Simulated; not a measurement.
# Relaxation of TaF$_{3}$

Computed with DFT PBEsol, scalar-relativistic, plane waves, PAW. Settings: 420 eV cutoff, 14×14×14 k-mesh, Gaussian smearing of 0.10 eV, no spin polarisation.

What was changed: biaxial strain in the a-b plane, c and atoms relaxed: -2.0 %.

Spin–orbit coupling is left out, which can shift energies with elements as heavy as these.

Command:

```bash
dft run input.yaml --threads 1 --pin off --max-ram 2560MiB --backend cpu --events-out ev --progress --plain --runs-dir out
```

Input:

```yaml
crystal:
  lattice:
    - [3.9940035629, 0.0, 0.0]
    - [0.0, 3.9940035629, 0.0]
    - [0.0, 0.0, 4.1244200057]
  atoms:
    - { symbol: Ta, position: [0.0, 0.0, 0.0] }
    - { symbol: F, position: [0.5, 0.0, 0.0] }
    - { symbol: F, position: [0.0, 0.5, 0.0] }
    - { symbol: F, position: [0.0, 0.0, 0.5] }
basis:
  ecutwfc: 420
kpoints:
  mp_grid: { grid: [14, 14, 14] }
hamiltonian:
  xc: pbesol
scf:
  occupations: { method: gaussian, width: 0.1 }
output:
  forces: true
  stress: true
  eigenvalues: true
  write_density: true
  write_potential: true
  elf: true
  volumetric_format: npy
relax:
  adjacent_minimum: "off"
  f_tol: 0.008
  max_steps: 40
  cell: { stress_tol: 0.015, fix: [a, b, gamma] }
```

F is the free energy. Steps run on the plane waves of an earlier cell, but the last one, and at times one on the way, on a freshly chosen basis, so a repeated geometry can differ a little in energy. The held parts of the cell keep their stress, so P needn't end at zero.

Steps:

| step | F − F(1) (eV) | largest force component (eV/Å) | V (Å³/atom) | P (GPa) |
| --- | --- | --- | --- | --- |
| 1 | 0.0000 | 0.000 | 16.448 | 3.82 |
| 2 | -0.0047 | 0.000 | 16.351 | 4.56 |
| 3 | -0.0053 | 0.000 | 16.324 | 4.77 |
| 4 | -0.0052 | 0.000 | 16.325 | 4.76 |
| 5 | -0.0036 | 0.000 | 16.325 | 4.71 |
| 6 | -0.0037 | 0.000 | 16.319 | 4.75 |
| 7 | -0.0036 | 0.000 | 16.319 | 4.75 |

Relaxed structure:

```
CELL_PARAMETERS angstrom
3.99400 0.00000 0.00000
0.00000 3.99400 0.00000
0.00000 0.00000 4.09213
ATOMIC_POSITIONS crystal
Ta 0.00000 0.00000 0.00000
F 0.50000 0.00000 0.00000
F 0.00000 0.50000 0.00000
F 0.00000 0.00000 0.50000
```

The structure is tetragonal, space group P4/mmm (No. 123). The conventional cell has a = 3.994 Å, b = 3.994 Å, c = 4.092 Å, α = 90.00°, β = 90.00°, γ = 90.00°. Ta (site symmetry 4/mmm) is surrounded by 6 F at 2.00 to 2.05 Å. F (site symmetry mmm) has 2 Ta at 2.00 Å as nearest neighbours. F (site symmetry 4/mmm) has 2 Ta at 2.05 Å as nearest neighbours.

The run converged. Time: 99 s on 1 thread of Intel(R) Xeon(R) Platinum 8488C (Sapphire Rapids) (shared host), peak memory 0.73 GiB.